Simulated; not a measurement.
**VRu: what changed settings do**

The reference input for the program (plane-wave DFT with PAW):

```yaml
crystal:
  lattice:
    - [2.96, 0.0, 0.0]
    - [0.0, 2.96, 0.0]
    - [0.0, 0.0, 3.09]
  atoms:
    - { symbol: V, position: [0.5, 0.5, 0.5], spin: 2.0 }
    - { symbol: Ru, position: [0.0, 0.0, 0.0] }
basis:
  ecutwfc: 420
kpoints:
  mp_grid: { grid: [6, 6, 6] }
hamiltonian:
  xc: pbe
scf:
  occupations: { method: gaussian, width: 0.1 }
  lower_state_search: "off"
output:
  forces: true
  stress: true
  eigenvalues: true
  populations: true
magnetization:
  spin_polarized: true
```

Command:

```bash
dft run input.yaml --threads 1 --pin off --max-ram 1331MiB --backend cpu --events-out ev --progress --plain --runs-dir out
```

The run converges in 27 SCF iterations on 40 irreducible k-points: pressure 0.71 GPa, no gap, cell moment 0.00 μB. It warns that the starting moments were lost.

These settings were drawn at random to show what each does; none of the numbers is a converged property of the crystal. Each trial's input is given as a difference from the reference's; energies are extrapolated to zero smearing where there is one, and pressure is positive in compression. Charged cells sit in a uniform background, and their pressures hang on that convention.

Trial 1:

```diff
 crystal:
   atoms:
-    - { symbol: V, position: [0.5, 0.5, 0.5], spin: 2.0 }
+    - { symbol: V, position: [0.5, 0.5, 0.5] }
 basis:
-  ecutwfc: 420
+  ecutwfc: 400
 kpoints:
-  mp_grid: { grid: [6, 6, 6] }
+  mp_grid: { grid: [2, 3, 2], shift: [0.5, 0.5, 0] }
 hamiltonian:
-  xc: pbe
+  xc: pw92
 scf:
-  lower_state_search: "off"
 output:
-  populations: true
-magnetization:
-  spin_polarized: true
```

The run converges in 9 SCF iterations on 4 irreducible k-points: pressure -8.22 GPa, no gap. It warns that the cutoff lies under the recommended one, 420 eV for these potentials; that the mesh lowers the symmetry.

Trial 2:

```diff
 crystal:
   atoms:
-    - { symbol: V, position: [0.5, 0.5, 0.5], spin: 2.0 }
+    - { symbol: V, position: [0.5, 0.5, 0.5] }
 kpoints:
-  mp_grid: { grid: [6, 6, 6] }
+  mp_grid: { grid: [1, 1, 1] }
 scf:
-  occupations: { method: gaussian, width: 0.1 }
-  lower_state_search: "off"
+  occupations: { method: cold }
 output:
-  populations: true
-magnetization:
-  spin_polarized: true
```

The run converges in 9 SCF iterations on 1 irreducible k-point: energy 3.57 eV per atom below the reference, pressure -33.54 GPa, no gap.

Trial 3 (volume scaled):

```diff
 crystal:
   lattice:
-    - [2.96, 0.0, 0.0]
-    - [0.0, 2.96, 0.0]
-    - [0.0, 0.0, 3.09]
+    - [2.9351248744, 0.0, 0.0]
+    - [0.0, 2.9351248744, 0.0]
+    - [0.0, 0.0, 3.0640323857]
   atoms:
-    - { symbol: V, position: [0.5, 0.5, 0.5], spin: 2.0 }
+    - { symbol: V, position: [0.5, 0.5, 0.5] }
 kpoints:
-  mp_grid: { grid: [6, 6, 6] }
+  mp_grid: { kspacing: 0.64 }
 scf:
-  occupations: { method: gaussian, width: 0.1 }
-  lower_state_search: "off"
+  occupations: { method: tetrahedron }
 output:
-  populations: true
-magnetization:
-  spin_polarized: true
```

The run converges in 7 SCF iterations on 18 irreducible k-points: energy 42.0 meV per atom above the reference, pressure 8.32 GPa, no gap. It warns that the printed bands weren't solved further after the SCF; that forces and stress under tetrahedra may miss the energy's slope.

Trial 4 (atoms moved):

```diff
 crystal:
   atoms:
-    - { symbol: V, position: [0.5, 0.5, 0.5], spin: 2.0 }
-    - { symbol: Ru, position: [0.0, 0.0, 0.0] }
+    - { symbol: V, position: [0.4708416961, 0.4677328013, 0.5389071002] }
+    - { symbol: Ru, position: [0.0225985284, 0.0587906504, -0.0799933037] }
 basis:
-  ecutwfc: 420
+  ecutwfc: 290
 kpoints:
-  mp_grid: { grid: [6, 6, 6] }
+  mp_grid: { grid: [2, 2, 2] }
 hamiltonian:
-  xc: pbe
+  xc: pbesol
 scf:
+  max_iter: 30
+  convergence: { dr2_threshold: "1e-8 eV" }
 output:
-  populations: true
-magnetization:
-  spin_polarized: true
```

The run converges in 9 SCF iterations on 8 irreducible k-points: pressure 21.22 GPa, largest force 2.187 eV/Å, no gap. It warns that the cutoff lies under the recommended one, 420 eV for these potentials; that the SCF threshold is loose for the stress.

Trial 5:

```diff
 crystal:
   atoms:
-    - { symbol: V, position: [0.5, 0.5, 0.5], spin: 2.0 }
+    - { symbol: V, position: [0.5, 0.5, 0.5] }
+total_charge: 0.1
 basis:
-  ecutwfc: 420
+  ecutwfc: 170
 hamiltonian:
-  xc: pbe
+  xc: lda
 scf:
-  lower_state_search: "off"
+  max_iter: 40
 output:
-  populations: true
-magnetization:
-  spin_polarized: true
```

The run converges in 9 SCF iterations on 40 irreducible k-points: pressure -82.53 GPa (with the neutralising background of the charged cell) (unreliable at so low a cutoff), no gap. It warns that the cutoff lies under the recommended one, 420 eV for these potentials.

Trial 6:

```diff
 crystal:
   atoms:
-    - { symbol: V, position: [0.5, 0.5, 0.5], spin: 2.0 }
+    - { symbol: V, position: [0.5, 0.5, 0.5] }
 kpoints:
-  mp_grid: { grid: [6, 6, 6] }
+  mp_grid: { grid: [2, 2, 1], shift: [0.06, 0.3, 0.45] }
 scf:
-  lower_state_search: "off"
 output:
-  populations: true
-magnetization:
-  spin_polarized: true
```

The run converges in 9 SCF iterations on 4 irreducible k-points: energy 1.28 eV per atom above the reference, pressure 14.14 GPa, no gap. It warns that the mesh lowers the symmetry.

Trial 7 (volume scaled):

```diff
 crystal:
   lattice:
-    - [2.96, 0.0, 0.0]
-    - [0.0, 2.96, 0.0]
-    - [0.0, 0.0, 3.09]
+    - [2.696491007, 0.0, 0.0]
+    - [0.0, 2.696491007, 0.0]
+    - [0.0, 0.0, 2.8149179769]
   atoms:
-    - { symbol: V, position: [0.5, 0.5, 0.5], spin: 2.0 }
+    - { symbol: V, position: [0.5, 0.5, 0.5] }
 kpoints:
-  mp_grid: { grid: [6, 6, 6] }
+  mp_grid: { kspacing: 1.3 }
 hamiltonian:
+  hubbard: { sites: [{ species: V, l: d, u_eff: 3.2 }], projectors: atomic }
 scf:
-  occupations: { method: gaussian, width: 0.1 }
-  lower_state_search: "off"
+  occupations: { method: tetrahedron }
 output:
-  populations: true
-magnetization:
-  spin_polarized: true
```

The run converges in 12 SCF iterations on 6 irreducible k-points: pressure 128 GPa, no gap. It warns that the printed bands weren't solved further after the SCF; that the count of filled bands differs between k-points; that forces and stress under tetrahedra may miss the energy's slope. Under a U the state reached may not be the lowest.

Trial 8:

```diff
 crystal:
   atoms:
-    - { symbol: V, position: [0.5, 0.5, 0.5], spin: 2.0 }
+    - { symbol: V, position: [0.5, 0.5, 0.5] }
+total_charge: -0.5
 basis:
-  ecutwfc: 420
+  ecutwfc: "28 Ry"
 kpoints:
-  mp_grid: { grid: [6, 6, 6] }
+  mp_grid: { grid: [2, 2, 2] }
 scf:
-  lower_state_search: "off"
+  eigensolver: { kind: davidson, full_accuracy: true }
+  max_iter: 99
 output:
-  populations: true
-magnetization:
-  spin_polarized: true
```

The run converges in 11 SCF iterations on 6 irreducible k-points: pressure -6.96 GPa (with the neutralising background of the charged cell), no gap. It warns that the cutoff lies under the recommended one, 420 eV for these potentials.

Wall time of the runs with 2 atoms in the input: PBEsol single point, 2 s; LDA single point (2 runs), 2.6 to 3.3 s each; PBE+U single point, 3.6 s; PBE single point (5 runs), 1.7 to 21 s each. They ran on one thread (processor not recorded). The times give a sense of scale, and aren't a controlled comparison. The program was a development build.
